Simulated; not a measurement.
**Ba₇Al₁₃, one structure, two calculations**

Cell: a computed structure from the Materials Project (it need not be an observed phase), atoms as given.

```cif
data_Ba7Al13
_symmetry_space_group_name_H-M 'P-3m1'
_symmetry_Int_Tables_number 164
_cell_length_a 6.0607
_cell_length_b 6.0607
_cell_length_c 17.3086
_cell_angle_alpha 90.000
_cell_angle_beta 90.000
_cell_angle_gamma 120.000
loop_
_atom_site_label
_atom_site_type_symbol
_atom_site_symmetry_multiplicity
_atom_site_Wyckoff_symbol
_atom_site_fract_x
_atom_site_fract_y
_atom_site_fract_z
Ba1 Ba 2 d 0.6667 0.3333 0.3218
Ba3 Ba 2 d 0.6667 0.3333 0.1077
Ba5 Ba 2 c 0.0000 0.0000 0.6068
Ba7 Ba 1 a 0.0000 0.0000 0.0000
Al8 Al 3 f 0.5000 0.5000 0.5000
Al11 Al 6 i 0.8384 0.1616 0.7837
Al15 Al 2 d 0.3333 0.6667 0.3464
Al17 Al 2 d 0.3333 0.6667 0.0998
```

One atom of each set is listed.

First run. Computed with an electronic-structure code: DFT, PBE, plane waves and PAW, scalar-relativistic, 420 eV cutoff, Γ-centred 6×6×2 k-points, Fermi–Dirac smearing 0.05 eV.

| site | V_zz (10²¹ V/m²) | η |
| --- | --- | --- |
| Ba1 | 2.07 | 0.00 |
| Ba3 | 3.14 | 0.00 |
| Ba5 | 0.63 | 0.00 |
| Ba7 | -5.12 | 0.00 |
| Al8 | 1.33 | 0.68 |
| Al11 | 1.28 | 0.88 |
| Al15 | 0.56 | 0.00 |
| Al17 | -0.75 | 0.00 |

Second run. The same atoms and settings, except that the functional is r2SCAN and the cutoff is 500 eV.

**Question.** Given the first result, estimate the second.

**Answer.** 

```tsv
site	V_zz	η	change of V_zz
Ba1	2.11	0.00	+0.04
Ba3	3.43	0.00	+0.29
Ba5	0.53	0.00	-0.10
Ba7	-4.99	0.00	+0.13
Al8	1.44	0.71	+0.11
Al11	1.38	0.78	+0.10
Al15	0.65	0.00	+0.09
Al17	-0.75	0.00	0.00
```

The largest change of V_zz is on Ba3, from 3.14 to 3.43. In per cent, |V_zz| changes by -2 to +9 on Ba (all sites that start above 2).

With no gap above 0.1 eV, as in a metal, the gradients can converge slowly in k. Without spin–orbit coupling (the program notes it for Ba) the gradients can shift by some per cent, and by up to a factor of two, as the program warns.
For the second run: With these PAW files V_zz is typically within 2 to 3 % of all-electron values, but misses above 10 % occur on Al.

Time and hardware: of two timed runs behind this (inputs of 20 atoms), the shorter took 29 s of wall time and the longer 52 s, on one thread of Intel Xeon Platinum 8488C (Sapphire Rapids). Launch command: `dft run input.yaml --threads 1 --pin off --max-ram 2560MiB --backend cpu --events-out ev --progress --plain --runs-dir out`. The hosts were shared, and the program was a development build.
